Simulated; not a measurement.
## As under changes of volume

One of the cells (21.530 Å³/atom); the others are scaled copies at fixed shape and fractional positions:

```
CELL_PARAMETERS angstrom
1.88080 1.08588 3.51406
-1.88080 1.08588 3.51406
0.00000 -2.17176 3.51406
ATOMIC_POSITIONS crystal
As 0.22600 0.22600 0.22600
As 0.77400 0.77400 0.77400
```

```yaml
Program: an electronic-structure code
Functional: r2SCAN
Potentials_or_basis: all-electron LAPW, scalar-relativistic
Cutoff: 291 eV (chosen from the basis error)
Basis_error_allowed: 0.001 eV/atom
k_mesh: 9 × 9 × 9
Occupations: fermi-dirac, width 0.05 eV
Spin: no spin polarisation
```

```tsv
volume (Å³/atom)	energy over the lowest point (meV/atom)	pressure (GPa)	largest force (eV/Å)
20.239	40.35	7.6	0.595
20.669	22.74	5.5	0.436
21.100	?	?	?
21.530	3.04	1.9	0.150
21.961	0.00	0.4	0.021
22.392	0.94	-1.1	0.101
22.822	5.52	-2.3	0.216
```

**Question.** What does the run at 21.100 Å³/atom give?

**Answer.** Energy over the lowest point 10.48 meV/atom; pressure 3.6 GPa; largest force 0.289 eV/Å.

Worked out: A Birch-Murnaghan fit of order 3 (a polynomial in V^(-2/3)) to the other rows has its minimum at 22.07 Å³/atom with B0 = V·E''(V) = 74 GPa and B' = 4.0 at fixed shape and positions, which overstates the stiffness. It gives 10.46 meV/atom at 21.100 Å³/atom, against the run's 10.48, and -dE/dV = 3.6 GPa, against 3.6.

Energies are extrapolated to zero smearing.

Time and hardware: 7 timed runs behind this (r2SCAN single point; inputs of 2 atoms) needed 13 to 14 s of wall time each (median 13 s), on one thread of Intel Xeon 6975P-C (Granite Rapids). Launch command: `dft run input.yaml --threads 1 --pin off --max-ram 3072MiB --backend cpu --events-out ev --progress --plain --runs-dir out`. The hosts were shared, and the program was a development build.
